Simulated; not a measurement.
Space group P6/mmm (No. 191). a = 4.849 Å, b = 4.849 Å, c = 3.049 Å, α = 90.00°, β = 90.00°, γ = 120.00°
```csv
atom,site,symmetry,x,y,z
Zr,1a,6/mmm,0.0000,0.0000,0.0000
Co,3g,mmm,0.5000,0.0000,0.5000
B,2c,-6m2,0.3333,0.6667,0.0000
```

Equation of state of this ZrCo$_{3}$B$_{2}$ structure (not necessarily the ground state), with shape and atoms relaxed at each volume where symmetry leaves them free. It has no gap at any of these volumes. These are results of DFT PBE, scalar-relativistic, plane waves, PAW, not measurements.

Plane waves to 420 eV, a k mesh through Γ of 9×9×12 on the computed 6-atom cell and Gaussian smearing (0.10 eV); no spin polarisation.

```csv
V (Å³/atom),E − E(largest V) (meV/atom),P (GPa)
9.104,75.57,41.22
9.414,8.40,28.38
9.725,-35.68,17.40
10.035,-60.05,8.01
10.346,-67.56,0.00
10.656,-60.70,-6.85
10.966,-41.56,-12.70
11.380,0.00,-19.18
```

Task: Fit a third-order Birch–Murnaghan equation to E(V).

Result: V0 = 10.34 Å³/atom, B0 = 247 GPa, B0' = 4.2.

Wall times with 6 atoms in the input, where recorded: PBE fixed-volume relaxation (7 runs), 29 to 50 s each; PBE cell relaxation, 77 s. They ran on one thread (processor not recorded). The times give a sense of scale, and aren't a controlled comparison. The program was a development build.
